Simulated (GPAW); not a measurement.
Crystal: BiTeBr.

```xyz
3
Lattice="4.3096 0.0000 0.0000 -2.1548 3.7322 0.0000 0.0000 0.0000 6.8078" Properties=species:S:1:pos:R:3 pbc="T T T"
Bi    0.0000    0.0000    0.0419
Te    0.0000    2.4882    1.7764
Br    2.1548    1.2441    4.9896
```

The cell is a database's computed one.

- Program: GPAW 26.7.0
- Task: relaxation of cell and atoms
- Functional: PBEsol
- Dispersion: D3
- Potentials or basis: PAW data sets generated in the run's folder for this functional
- Cutoff: 600 eV
- Basis: pw
- k mesh: 5 × 5 × 3
- Occupations: fermi-dirac, width 0.05 eV
- Spin: no spin polarisation

At the start: pressure -1.9 GPa; volume 36.50 Å³/atom.

**Question.** How do energy, volume and symmetry change on relaxing?

**Answer.** Over 15 steps the energy falls by 21.8 meV/atom and the volume is 32.85 Å³/atom (-10.0 %); space group P3m1 (No. 156, to 0.05 Å).

Step by step:
```
step  energy change (eV)  largest force (eV/Å)  pressure (GPa)  volume (Å³)
   1              0.0000                0.1098           -1.90       109.50
   2             -0.0076                0.0465           -1.64       108.82
   3             -0.0279                0.3091           -0.07       104.97
   4             -0.0297                0.2818           -0.08       104.80
   5             -0.0411                0.2449            0.00       102.36
   6             -0.0429                0.2559           -0.03       102.10
   7             -0.0568                0.1766           -0.05        99.26
   8             -0.0593                0.0766           -0.03        98.93
   9             -0.0602                0.0511            0.02        98.88
  10             -0.0607                0.0762            0.06        98.84
  11             -0.0622                0.1331            0.11        98.73
  12             -0.0640                0.1386            0.13        98.61
  13             -0.0652                0.0813            0.07        98.54
  14             -0.0655                0.0228            0.02        98.54
  15             -0.0655                0.0020            0.00        98.55
```

Final structure:
```
CELL_PARAMETERS angstrom
4.24913 0.00000 0.00000
-2.12456 3.67985 0.00000
0.00000 0.00000 6.30249
ATOMIC_POSITIONS crystal
Bi 0.00000 0.00000 0.00701
Te 0.33333 0.66667 0.28048
Br 0.66667 0.33333 0.71251
```

Caveat: the real-space grid changes only in steps as the cell moves.

Timing: the PBEsol+D3 cell relaxation behind this (3 atoms in its input) needed 4.6 min on one thread of Intel Xeon Platinum 8375C (Ice Lake). The host was shared with other jobs.
